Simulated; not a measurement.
The calculation used an electronic-structure code, DFT PBE, scalar-relativistic, plane waves, PAW, and for the lanthanide a 4f-in-core norm-conserving potential. Settings: cutoff 690 eV, Γ-centred meshes spaced at most about 0.3 Å⁻¹, and about 0.25 Å⁻¹ or finer for metals (2π included), Gaussian smearing. No spin polarisation.

These are static total energies at zero pressure.

Two relaxed structures of SmB2:

1.

```
CELL_PARAMETERS angstrom
3.32501 0.00000 0.00000
-1.66250 2.87954 0.00000
0.00000 0.00000 4.01832
ATOMIC_POSITIONS crystal
Sm 0.00000 0.00000 0.00000
B 0.33333 0.66667 0.50000
B 0.66667 0.33333 0.50000
```

2.

```
CELL_PARAMETERS angstrom
1.57581 -3.56686 0.00000
1.57581 3.56686 0.00000
0.00000 0.00000 3.77382
ATOMIC_POSITIONS crystal
Sm 0.00000 0.00000 0.00000
B 0.27803 0.72197 0.50000
B 0.72197 0.27803 0.50000
```

Task: Which would you expect to be lower, and how large is the difference?

Result: They are level within the accuracy (under 1 meV/atom apart). Cell 1 has the AlB2 type, space group P6/mmm (No. 191), 12.8 Å³/atom and no gap on its mesh; cell 2 has space group Cmmm (No. 65), 14.1 Å³/atom and no gap. Cell 1 holds B–B nets (shortest 1.92 Å); cell 2 holds B–B chains (shortest 1.63 Å). In cell 1, Sm has 12 B at 2.78 Å; B has 3 B at 1.92 Å and 6 Sm at 2.78 Å. In cell 2, Sm is surrounded by 4 B at 2.74 Å, 8 B at 2.92 Å and 2 Sm at 3.15 Å; B is surrounded by 2 B at 1.63 Å, 2 Sm at 2.74 Å and 4 Sm at 2.92 Å. Origin: cell 1, reached from a cell as deposited in COD, among other starts; cell 2, invented.

The k mesh leaves some 4 meV/atom of noise in the energy of each metallic cell. Cells relaxed within their symmetry can be saddle points.

The lanthanide is trivalent by construction, without f bands, f moments or other valences.
